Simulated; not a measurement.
The system is VO2.

```
V O
1.0
     5.43648    0.00000    0.00000
     0.00000    4.50496    0.00000
    -2.03680    0.00000    5.03763
V O
4 8
Direct
  0.24917 0.00422 0.24518
  0.75083 0.50422 0.25482
  0.75083 0.99578 0.75482
  0.24917 0.49578 0.74518
  0.40081 0.29863 0.10095
  0.59919 0.79863 0.39905
  0.59919 0.70137 0.89905
  0.40081 0.20137 0.60095
  0.10015 0.79831 0.90094
  0.89985 0.29831 0.59906
  0.89985 0.20169 0.09906
  0.10015 0.70169 0.40094
```

The cell is a database's computed one.

| Property | Result |
| --- | --- |
| Program | unnamed code |
| Task | relaxation of cell and atoms |
| Functional | revPBE |
| Dispersion | D3(BJ) |
| Potentials or basis | built-in PAW |
| Cutoff | 420 eV (not typed: the program's choice for these potentials) |
| k mesh | 5 × 6 × 5 |
| Occupations | fermi-dirac, width 0.05 eV |
| Spin | collinear spin, ferromagnetic start |
| Starting moments | [2.0, 2.0, 2.0, 2.0, 0.0, 0.0, 0.0, 0.0, 0.0, 0.0, 0.0, 0.0] μB |

At the start: volume 10.28 Å³/atom.

Question: How do energy, volume and symmetry change on relaxing?

Answer: It ends after 17 steps and the volume is 9.77 Å³/atom (-5.0 %); space group P2_1/c (No. 14, to 0.05 Å); moment 4.00 μB per cell.

Step by step:
| step | energy change (eV) | largest force (eV/Å) | volume (Å³) |
| --- | --- | --- | --- |
| 1 | 0.0000 | 0.2781 | 123.38 |
| 2 | -0.5292 | 0.4994 | 119.56 |
| 3 | -0.6669 | 0.1479 | 115.81 |
| 4 | -0.6824 | 0.0828 | 117.09 |
| 5 | -0.6831 | 0.0191 | 117.26 |
| 6 | -0.6836 | 0.0239 | 117.23 |
| 7 | -0.6830 | 0.0171 | 117.39 |
| 8 | -0.6838 | 0.0202 | 117.30 |
| 9 | -0.6844 | 0.0220 | 117.37 |
| 10 | -0.6851 | 0.0201 | 117.32 |
| 11 | -0.6860 | 0.0205 | 117.24 |
| 12 | -0.6858 | 0.0143 | 117.32 |
| 13 | -0.6859 | 0.0076 | 117.32 |
| 14 | -0.6735 | 0.0074 | 117.32 |
| 15 | -0.6739 | 0.0237 | 117.24 |
| 16 | -0.6742 | 0.0056 | 117.21 |
| 17 | -0.6738 | 0.0056 | 117.21 |

Final structure:
```
CELL_PARAMETERS angstrom
5.34925 0.00000 -0.19675
0.00000 4.55059 0.00000
-2.18643 0.00000 4.89566
ATOMIC_POSITIONS crystal
V 0.24691 0.00598 0.23426
V 0.75309 0.50598 0.26574
V 0.75309 0.99402 0.76574
V 0.24691 0.49402 0.73426
O 0.40018 0.30240 0.09759
O 0.59982 0.80240 0.40241
O 0.59982 0.69760 0.90241
O 0.40018 0.19760 0.59759
O 0.10211 0.79612 0.89630
O 0.89789 0.29612 0.60370
O 0.89789 0.20388 0.10370
O 0.10211 0.70388 0.39630
```

Caveat: the plane-wave basis is chosen anew once the cell has moved, so the energies of steps on either side of that aren't comparable; the pressure holds a Pulay correction of +0.8 GPa for the finite cutoff; the PAW data sets come from PBE, with cores solved anew for the run's functional, which leaves a small shift of forces and pressure.

Time and hardware: the revPBE+D3(BJ) cell relaxation behind this (12 atoms in its input) took 8.9 min on 4 threads of Intel Xeon at 2.5 GHz (Skylake/Cascade Lake), with a peak memory of 1 GiB. Command: `dft run input.yaml --threads 4 --pin off --max-ram 11264MiB --backend cpu --events-out ev --progress --plain --runs-dir out`. The host was shared with other jobs. The program was a development build.
